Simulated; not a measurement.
# WO$_{3}$ under pressure: fit and missing row

WO$_{3}$, Pm-3m, a = 3.827 Å. This ideal cubic frame isn't the form found at ambient conditions: the real crystal tilts its octahedra, which makes it much softer and changes the gap. The program: PBE+U, PAW, 420 eV, Γ-centred 8×8×8 mesh on 4 atoms, Gaussian smearing 0.02 eV; U_eff W 6.20 eV; no spin polarisation. Cell and atoms are relaxed at each pressure, and no other structure is tried, so the rows at high pressure may lie past a change of phase.

```tsv
V (Å³/atom)	P (GPa)
?	90.01
12.037	50.03
12.838	25.02
13.385	11.96
13.785	4.03
13.954	1.04
14.015	0.00
14.078	-1.04
```

Q: Take V0 = 14.015 Å³/atom, fit the third-order Birch–Murnaghan form to the other rows, and predict the missing volume.

A: With the Eulerian strain f = ½[(V0/V)^(2/3) − 1] and y = P/[3f(1 + 2f)^(5/2)], the form is the line y = B0 + 1.5 B0 (B0′ − 4) f. Rows (f, y): 0.05338, 242.4; 0.03011, 239.3; 0.01557, 237.2; 0.00555, 235.5; 0.00146, 235.7; -0.00149, 234.4. Means f = 0.01743, y = 237.42; Σ(Δf)² = 0.002211, ΣΔfΔy = 0.3107; the slope is their ratio. y = 235.0 + 140.5 f GPa, so B0 = 235.0 GPa and B0′ = 4 + 2 × (140.5)/(3 × 235.0) = 4.40. P = 90.01 GPa is met at f = 0.08290 (y = 246.65), so V = V0 (1 + 2f)^(−3/2) = 11.134 Å³/atom. The run gave 11.127 Å³/atom, so the fit is 0.007 Å³/atom too high, a small miss on the scale of the series. The form still works here, 78 % of the fitted range beyond its end.

Spin–orbit coupling is left out, which can shift energies with elements as heavy as these.

Run times: 16 of the runs behind this (inputs of 4 atoms) took 5.8 to 30 s of wall time each (median 18 s), on one thread of various AMD EPYC and Arm Neoverse processors. For example: PBE+U cell relaxation, 21 s. Launch command: `dft run input.yaml --threads 1 --pin off --max-ram 2560MiB --backend cpu --events-out ev --progress --plain --runs-dir out`. The hosts were shared, and the program was a development build.
